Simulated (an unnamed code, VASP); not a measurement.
## Two plane-wave programs on Ni3Ge

The input POSCAR:

```
Ni3Ge
1.0
    3.5303341067      0.0000000000      0.0000000000
    0.0000000000      3.5303341067      0.0000000000
    0.0000000000      0.0000000000      3.5303341067
Ni Ge
3 1
Direct
    0.5000000000      0.0000000000      0.5000000000
    0.0000000000      0.5000000000      0.5000000000
    0.5000000000      0.5000000000      0.0000000000
    0.0000000000      0.0000000000      0.0000000000
```

File INCAR.step1:

```
PREC = Accurate ; ENCUT = 520
ISMEAR = 0 ; SIGMA = 0.1
LREAL = False ; LASPH = True
NELM = 100 ; NBANDS = 30
GGA = PE ; ALGO = Normal
EDIFF = 1E-4 ; LWAVE = True
LCHARG = False
```

Contents of INCAR.step2:

```
PREC = Accurate ; ENCUT = 520
EDIFF = 1E-6 ; ISMEAR = 0
SIGMA = 0.1 ; LREAL = False
LASPH = True ; NELM = 100
ALGO = Normal ; ISIF = 2
LWAVE = False ; LCHARG = True
METAGGA = R2SCAN ; LMIXTAU = True
LELF = True ; LVHAR = True
NBANDS = 30 ; ISTART = 1
```

The input KPOINTS:

```
Automatic mesh
0
Gamma
  12 12 12
```

Input for the unnamed code:

```yaml
crystal:
  lattice:
    - [3.5303341067, 0.0, 0.0]
    - [0.0, 3.5303341067, 0.0]
    - [0.0, 0.0, 3.5303341067]
  atoms:
    - { symbol: Ni, position: [0.5, 0.0, 0.5] }
    - { symbol: Ni, position: [0.0, 0.5, 0.5] }
    - { symbol: Ni, position: [0.5, 0.5, 0.0] }
    - { symbol: Ge, position: [0.0, 0.0, 0.0] }
basis:
  ecutwfc: 500
kpoints:
  mp_grid: { grid: [12, 12, 12] }
hamiltonian:
  xc: r2scan
scf:
  occupations: { method: gaussian, width: 0.1 }
output:
  forces: true
  stress: true
  eigenvalues: true
```

Alike in both runs: task single point; functional r2SCAN; k mesh 12 × 12 × 12; occupations gaussian, width 0.1 eV; no spin polarisation.

|  | VASP | unnamed code |
| --- | --- | --- |
| version | VASP 6.6.1 | unnamed code |
| potentials or method | VASP PAW PBE potentials, release 64 (Ni, Ge_d) | scalar-relativistic, plane waves, PAW |
| plane-wave cutoff (eV) | 520 | 500 |
| valence electrons in the cell | 44 | 68 |

|  | VASP | unnamed code | unnamed code less VASP |
| --- | --- | --- | --- |
| gap on the k mesh at the Fermi level (eV) | none | none | - |
| pressure (GPa) | 0.8 | 0.4 | -0.36 |

A gap of «none» marks a metal or a gap that the smearing closes. The two sets of potentials don't hold the same shells in valence.

Caveats: the PAW data sets were made with another functional, which shifts forces and pressure a little (VASP). Spin polarisation is off, so any magnetic state and its effect on volume and gap are missing.

Run times:

- unnamed code: 19 s of wall time on 1 thread of an Intel Xeon Platinum 8259CL (Skylake/Cascade Lake), started by `dft run input.yaml --threads 1 --pin off --max-ram 2560MiB --backend cpu --events-out ev --progress --plain --runs-dir out`.

Each run was timed once on a host shared with other jobs, which can slow it. A run may also have computed things that aren't shown. The unnamed code was a development build.
